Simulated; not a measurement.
# Straining Ta2Si

These are results of DFT PBE, scalar-relativistic, plane waves, PAW, not measurements. Settings: 420 eV cutoff, 6×6×8 k-mesh, Gaussian smearing of 0.10 eV, no spin polarisation.

Reference structure (relaxed):

```yaml
crystal:
  lattice:
    - [6.19266, 0.00000, 0.00000]
    - [0.00000, 6.19266, 0.00000]
    - [0.00000, 0.00000, 5.08251]
  atoms:
    - { symbol: Ta, position: [0.33668, 0.16332, 0.50000] }
    - { symbol: Ta, position: [0.83668, 0.33668, 0.50000] }
    - { symbol: Ta, position: [0.16332, 0.33668, 0.00000] }
    - { symbol: Ta, position: [0.66332, 0.16332, 0.00000] }
    - { symbol: Ta, position: [0.83668, 0.66332, 0.00000] }
    - { symbol: Ta, position: [0.33668, 0.83668, 0.00000] }
    - { symbol: Ta, position: [0.66332, 0.83668, 0.50000] }
    - { symbol: Ta, position: [0.16332, 0.66332, 0.50000] }
    - { symbol: Si, position: [0.00000, 0.00000, 0.25000] }
    - { symbol: Si, position: [0.00000, 0.00000, 0.75000] }
    - { symbol: Si, position: [0.50000, 0.50000, 0.75000] }
    - { symbol: Si, position: [0.50000, 0.50000, 0.25000] }
```

Deformation: c alone is stretched, the rest of the cell is held and the atoms relax, all within the symmetry that the strain leaves. Energies are extrapolated to zero smearing. Stress is positive in compression, on the Cartesian axes of the cell above.

Spin–orbit coupling is left out, which can shift energies with elements as heavy as these.

Strains computed: -3.0, -2.0, -1.0, +1.0, +2.0, +3.0 %.

(1) At which strain does the energy stand 16.4 meV/atom over the relaxed crystal with σxx = 4.66, σyy = 4.66, σzz = 11.58 GPa?

## Answers

(1) -3.0 %.

Wall times with 12 atoms in the input, where recorded: PBE single point, 48 s; PBE relaxation (6 runs), 2.6 to 3.2 min each. They ran on one thread of Intel Xeon at 2.7 GHz. Launch command: `dft run input.yaml --threads 1 --pin off --max-ram 2560MiB --backend cpu --events-out ev --progress --plain --runs-dir out`. The times give a sense of scale, and aren't a controlled comparison. The hosts were shared, and the program was a development build.
